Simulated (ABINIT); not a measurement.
# HfCo (Pm-3m) in ABINIT: reference runs

Reference runs on HfCo: the cell as given.

All numbers are computed with ABINIT 10.8.3 (patched build); they aren't measurements. Logs are shortened: lines on timing, memory, paths and dates and some standing lists are left out, and cuts for length are marked. The log counts tension as positive stress, the text compression.

### 1 Starting point

Symmetry: Pm-3m, No. 221, cubic system. The conventional cell has a = 3.164 Å, b = 3.164 Å, c = 3.164 Å, α = 90.00°, β = 90.00°, γ = 90.00°. Around Hf (site symmetry m-3m) lie 8 Co at 2.74 Å. Co (site symmetry m-3m) has 8 Hf at 2.74 Å as nearest neighbours.

### 2 Single point, PBE, collinear spin, ferromagnetic start

Contents of run.abi:

```
# Pseudopotentials
pp_dirpath "./"
pseudos "Hf.GGA_PBE-JTH.xml, Co.GGA_PBE-JTH.xml"

# Structure
structure "poscar:POSCAR"
natom 2

# Plane-wave basis
ecut 707.496042 eV
pawecutdg 48.0

# k points
kptopt 1
ngkpt 8 8 8
nshiftk 1
shiftk 0.0 0.0 0.0

# Exchange and correlation
ixc 11

# Bands and occupations
nband 19
occopt 3
tsmear 0.00183747

# Spin
nsppol 2
spinat
     0.0000000000     0.0000000000     0.0000000000
     0.0000000000     0.0000000000     2.0000000000

# SCF cycle
nstep 100
tolvrs 1.0e-9

# Output
iomode 3
prtwf 0
prtden 0
prteig 0
prtebands 0
enunit 2
```

Contents of POSCAR:

```
HfCo
1.0
    3.1640000000      0.0000000000      0.0000000000
    0.0000000000      3.1640000000      0.0000000000
    0.0000000000      0.0000000000      3.1640000000
Hf Co
1 1
Direct
    0.5000000000      0.5000000000      0.5000000000  Hf
    0.0000000000      0.0000000000      0.0000000000  Co
```

Potentials or basis: JTH PAW PBE v2.0.

Run with:

```
abinit run.abi > log 2>&1
```

run.abo:

```text
.Version 10.8.3 of ABINIT
 Symmetries : space group Pm -3 m (#221); Bravais cP (primitive cubic)
================================================================================
 Values of the parameters that define the memory need of the present run
     intxc =       0    ionmov =       0      iscf =      17    lmnmax =      18
     lnmax =       6     mgfft =      30  mpssoang =       3    mqgrid =    3001
     natom =       2  nloc_mem =       2    nspden =       2   nspinor =       1
    nsppol =       2      nsym =      48    n1xccc =       1    ntypat =       2
    occopt =       3   xclevel =       2
       mpw =        1372          nfft =       27000          nkpt =          35
 PAW method is used; the additional fine FFT grid is defined by:
   mgfftf=        40    nfftf =     64000
================================================================================
================================================================================

--------------------------------------------------------------------------------
------------- Echo of variables that govern the present computation ------------
--------------------------------------------------------------------------------
 -outvars: echo values of preprocessed input variables --------
            acell      1.0000000000E+00  1.0000000000E+00  1.0000000000E+00 Bohr
              amu      1.78490000E+02  5.89332000E+01
             ecut      2.60000000E+01 Hartree
           enunit           2
              ixc          11
         kptrlatt        8    0    0      0    8    0      0    0    8
          kptrlen      4.78327477E+01
            natom           2
            nband          19
            ngfft          30      30      30
          ngfftdg          40      40      40
             nkpt          35
           nspden           2
           nsppol           2
            nstep         100
             nsym          48
           ntypat           2
           occopt           3
        pawecutdg      4.80000000E+01 Hartree
         pawxcdev           0
           prtden           0
        prtebands           0
           prteig           0
            prtwf           0
            rprim      5.9790934624E+00  0.0000000000E+00  0.0000000000E+00
                       0.0000000000E+00  5.9790934624E+00  0.0000000000E+00
                       0.0000000000E+00  0.0000000000E+00  5.9790934624E+00
          spgroup         221
           spinat      0.0000000000E+00  0.0000000000E+00  0.0000000000E+00
                       0.0000000000E+00  0.0000000000E+00  2.0000000000E+00
           tolvrs      1.00000000E-09
           tsmear      1.83747000E-03 Hartree
            typat      1  2
           useylm           1
           xangst      1.5820000000E+00  1.5820000000E+00  1.5820000000E+00
                       0.0000000000E+00  0.0000000000E+00  0.0000000000E+00
            xcart      2.9895467312E+00  2.9895467312E+00  2.9895467312E+00
                       0.0000000000E+00  0.0000000000E+00  0.0000000000E+00
             xred      5.0000000000E-01  5.0000000000E-01  5.0000000000E-01
                       0.0000000000E+00  0.0000000000E+00  0.0000000000E+00
            znucl       72.00000   27.00000

================================================================================

 chkinp: Checking input parameters for consistency.

================================================================================
== DATASET  1 ==================================================================

--- !DatasetInfo
iteration_state: {dtset: 1, }
dimensions: {natom: 2, nkpt: 35, mband: 19, nsppol: 2, nspinor: 1, nspden: 2, mpw: 1372, }
cutoff_energies: {ecut:  26.0, pawecutdg:  48.0, }
electrons: {nelect:   2.90000000E+01, charge:   0.00000000E+00, occopt:   3.00000000E+00, tsmear:   1.83747000E-03, }
meta: {optdriver: 0, ionmov: 0, optcell: 0, iscf: 17, paral_kgb: 0, }
...

 Exchange-correlation functional for the present dataset will be:
  GGA: Perdew-Burke-Ernzerhof functional - ixc=11
  J.P.Perdew, K.Burke, M.Ernzerhof, PRL 77, 3865 (1996)

 Real(R)+Recip(G) space primitive vectors, cartesian coordinates (Bohr,Bohr^-1):
 R(1)=  5.9790935  0.0000000  0.0000000  G(1)=  0.1672494  0.0000000  0.0000000
 R(2)=  0.0000000  5.9790935  0.0000000  G(2)=  0.0000000  0.1672494  0.0000000
 R(3)=  0.0000000  0.0000000  5.9790935  G(3)=  0.0000000  0.0000000  0.1672494
 Unit cell volume ucvol=  2.1374995E+02 bohr^3
 Angles (23,13,12)=  9.00000000E+01  9.00000000E+01  9.00000000E+01 degrees

 Coarse grid specifications (used for wave-functions):
[... 102 lines left out ...]
    2 Co   2.10903     8.301753     7.240991     15.542744     1.060762
 ------------------------------------------------------------------------------------------------------------
  Sum:                13.024739    12.027489     25.052228     0.997250
 Total magnetization (from the atomic spheres):                0.997250
 Total magnetization (exact up - dn):                          0.923143

================================================================================

 ----iterations are completed or convergence reached----

 Mean square residual over all n,k,spin=   74.580E-10; max=  43.081E-07
 reduced coordinates (array xred) for    2 atoms
       0.500000000000      0.500000000000      0.500000000000
       0.000000000000      0.000000000000      0.000000000000
 rms dE/dt=  0.0000E+00; max dE/dt=  0.0000E+00; dE/dt below (all hartree)
    1       0.000000000000      0.000000000000      0.000000000000
    2       0.000000000000      0.000000000000      0.000000000000

 cartesian coordinates (angstrom) at end:
    1      1.58200000000000     1.58200000000000     1.58200000000000
    2      0.00000000000000     0.00000000000000     0.00000000000000

 cartesian forces (hartree/bohr) at end:
    1     -0.00000000000000    -0.00000000000000    -0.00000000000000
    2     -0.00000000000000    -0.00000000000000    -0.00000000000000
 frms,max,avg= 0.0000000E+00 0.0000000E+00   0.000E+00  0.000E+00  0.000E+00 h/b

 cartesian forces (eV/Angstrom) at end:
    1     -0.00000000000000    -0.00000000000000    -0.00000000000000
    2     -0.00000000000000    -0.00000000000000    -0.00000000000000
 frms,max,avg= 0.0000000E+00 0.0000000E+00   0.000E+00  0.000E+00  0.000E+00 e/A
 length scales=  1.000000000000  1.000000000000  1.000000000000 bohr
              =  0.529177210544  0.529177210544  0.529177210544 angstroms
 Fermi (or HOMO) energy (hartree) =   0.14279   Average Vxc (hartree)=  -0.44571
 Magnetization (Bohr magneton)=  9.23136975E-01
 Total spin up =  1.49615685E+01   Total spin down =  1.40384315E+01
 Eigenvalues (hartree) for nkpt=  35  k points, SPIN UP:
 kpt#   1, nband= 19, wtk=  0.00195, kpt=  0.0000  0.0000  0.0000 (reduced coord)
  -3.37369   -2.13335   -2.02378   -2.02378   -2.02378   -0.97437   -0.97437   -0.97437
  -0.15886   -0.01003   -0.01003    0.07380    0.07380    0.07380    0.16774    0.16774
   0.33468    0.33468    0.33468
      occupation numbers for kpt#   1
   1.00000    1.00000    1.00000    1.00000    1.00000    1.00000    1.00000    1.00000
   1.00000    1.00000    1.00000    1.00000    1.00000    1.00000    0.00000    0.00000
   0.00000    0.00000    0.00000
 prteigrs : prtvol=0 or 1, do not print more k-points.

 Eigenvalues (hartree) for nkpt=  35  k points, SPIN DOWN:
 kpt#   1, nband= 19, wtk=  0.00195, kpt=  0.0000  0.0000  0.0000 (reduced coord)
  -3.32789   -2.13440   -1.97912   -1.97912   -1.97912   -0.97578   -0.97578   -0.97578
  -0.15963    0.01413    0.01413    0.09681    0.09681    0.09681    0.19516    0.19516
   0.33640    0.33640    0.33640
      occupation numbers for kpt#   1
   1.00000    1.00000    1.00000    1.00000    1.00000    1.00000    1.00000    1.00000
   1.00000    1.00000    1.00000    1.00000    1.00000    1.00000    0.00000    0.00000
   0.00000    0.00000    0.00000
 prteigrs : prtvol=0 or 1, do not print more k-points.

 Fermi (or HOMO) energy (eV) =   3.88542   Average Vxc (eV)= -12.12844
 Eigenvalues (   eV  ) for nkpt=  35  k points, SPIN UP:
 kpt#   1, nband= 19, wtk=  0.00195, kpt=  0.0000  0.0000  0.0000 (reduced coord)
 -91.80270  -58.05135  -55.06993  -55.06993  -55.06993  -26.51387  -26.51387  -26.51387
  -4.32281   -0.27280   -0.27280    2.00826    2.00826    2.00826    4.56445    4.56445
   9.10721    9.10721    9.10721
 prteigrs : prtvol=0 or 1, do not print more k-points.

 Eigenvalues (   eV  ) for nkpt=  35  k points, SPIN DOWN:
 kpt#   1, nband= 19, wtk=  0.00195, kpt=  0.0000  0.0000  0.0000 (reduced coord)
 -90.55657  -58.08007  -53.85453  -53.85453  -53.85453  -26.55220  -26.55220  -26.55220
  -4.34362    0.38455    0.38455    2.63430    2.63430    2.63430    5.31055    5.31055
   9.15400    9.15400    9.15400
 prteigrs : prtvol=0 or 1, do not print more k-points.

--- !EnergyTerms
iteration_state     : {dtset: 1, }
comment             : Components of total free energy in Hartree
kinetic             :  1.71335237092977E+01
hartree             :  4.91025851030864E+01
xc                  : -1.21853271756996E+01
Ewald energy        : -1.30098291168817E+02
psp_core            :  1.46457431752736E+01
local_psp           : -1.40643977533300E+02
PAW spherical_terms :  5.57256069842470E+00
internal            : -1.96473183191734E+02
'-kT*entropy'       : -3.30169903964363E-04
total_energy        : -1.96473513361638E+02
total_energy_eV     : -5.34631665918845E+03
...

--- !EnergyTermsDC
iteration_state     : {dtset: 1, }
comment             : '"Double-counting" decomposition of free energy'
band_energy         : -2.82202112596381E+01
Ewald energy        : -1.30098291168817E+02
psp_core            :  1.46457431752736E+01
xc_dc               : -5.32541877070599E+01
PAW spherical_terms :  4.53762129728773E-01
internal            : -1.96473184830513E+02
'-kT*entropy'       : -3.30169903964363E-04
total_energy_dc     : -1.96473515000417E+02
total_energy_dc_eV  : -5.34631670378188E+03
...

--- !EnergyTermsWithPAWCore
iteration_state     : {dtset: 1, }
comment             : 'Components of total free energy, including PAW core contributions'
Total energy        : -1.64719654763471E+04
Total energy DC     : -1.64719654779859E+04
Total energy (eV)   : -4.48225014807346E+05
Total energy DC (eV): -4.48225014851939E+05
...

 Cartesian components of stress tensor (hartree/bohr^3)
  sigma(1 1)= -1.48763016E-05  sigma(3 2)=  0.00000000E+00
  sigma(2 2)= -1.48763016E-05  sigma(3 1)=  0.00000000E+00
  sigma(3 3)= -1.48763016E-05  sigma(2 1)=  0.00000000E+00

-Cartesian components of stress tensor (GPa)         [Pressure=  4.3768E-01 GPa]
- sigma(1 1)= -4.37675903E-01  sigma(3 2)=  0.00000000E+00
- sigma(2 2)= -4.37675903E-01  sigma(3 1)=  0.00000000E+00
- sigma(3 3)= -4.37675903E-01  sigma(2 1)=  0.00000000E+00

== END DATASET(S) ==============================================================
================================================================================

 -outvars: echo values of variables after computation  --------
            acell      1.0000000000E+00  1.0000000000E+00  1.0000000000E+00 Bohr
           etotal     -1.9647351500E+02
            fcart     -0.0000000000E+00 -0.0000000000E+00 -0.0000000000E+00
                      -0.0000000000E+00 -0.0000000000E+00 -0.0000000000E+00
            rprim      5.9790934624E+00  0.0000000000E+00  0.0000000000E+00
                       0.0000000000E+00  5.9790934624E+00  0.0000000000E+00
                       0.0000000000E+00  0.0000000000E+00  5.9790934624E+00
           strten     -1.4876301558E-05 -1.4876301558E-05 -1.4876301558E-05
                       0.0000000000E+00  0.0000000000E+00  0.0000000000E+00
           xangst      1.5820000000E+00  1.5820000000E+00  1.5820000000E+00
                       0.0000000000E+00  0.0000000000E+00  0.0000000000E+00
             xred      5.0000000000E-01  5.0000000000E-01  5.0000000000E-01
                       0.0000000000E+00  0.0000000000E+00  0.0000000000E+00
 Calculation completed.
```

It took 1.8 min on 1 thread of Arm Neoverse V1, shared host; peak memory 0.18 GiB.

Results:

```yaml
Free_energy: -5346.3167 eV
Pressure: 0.4 GPa
Band_gap_on_the_k_mesh: none (metal or under the smearing width)
Net_moment: 0.92 μB per cell
Site_moments: Hf -0.06; Co +1.06 μB
Valence_electrons_inside_the_program's_atomic_spheres: Hf 9.51; Co 15.54
```

Levels at points of the mesh, in eV from the Fermi level:
Spin up:
| k point | band 12 | band 13 | band 14 | band 15 | band 16 | band 17 | band 18 | band 19 |
| --- | --- | --- | --- | --- | --- | --- | --- | --- |
| (0.00, 0.00, 0.00) | -1.88 | -1.88 | -1.88 | 0.68 | 0.68 | 5.22 | 5.22 | 5.22 |
| (0.50, 0.00, 0.00) | -1.93 | -1.93 | -1.60 | -0.97 | -0.57 | 1.48 | 1.48 | 4.83 |
| (0.50, 0.50, 0.00) | -2.66 | -1.68 | -1.11 | 0.66 | 0.66 | 1.40 | 4.03 | 4.03 |
| (0.50, 0.50, 0.50) | -2.45 | -2.45 | -2.45 | -1.66 | -1.66 | 4.50 | 6.83 | 6.83 |
Spin down:
| k point | band 10 | band 11 | band 12 | band 13 | band 14 | band 15 | band 16 | band 17 | band 18 | band 19 |
| --- | --- | --- | --- | --- | --- | --- | --- | --- | --- | --- |
| (0.00, 0.00, 0.00) | -3.50 | -3.50 | -1.25 | -1.25 | -1.25 | 1.43 | 1.43 | 5.27 | 5.27 | 5.27 |
| (0.50, 0.00, 0.00) | -3.57 | -1.63 | -1.29 | -1.29 | -0.91 | -0.74 | 0.41 | 1.46 | 1.46 | 4.80 |
| (0.50, 0.50, 0.00) | -3.89 | -2.17 | -2.17 | 0.01 | 0.26 | 0.63 | 0.63 | 1.67 | 4.20 | 4.20 |
| (0.50, 0.50, 0.50) | -2.47 | -2.47 | -1.92 | -1.92 | -1.92 | 0.04 | 0.04 | 4.81 | 6.73 | 6.73 |

Spin-orbit coupling is left out, which matters for the levels of Hf.
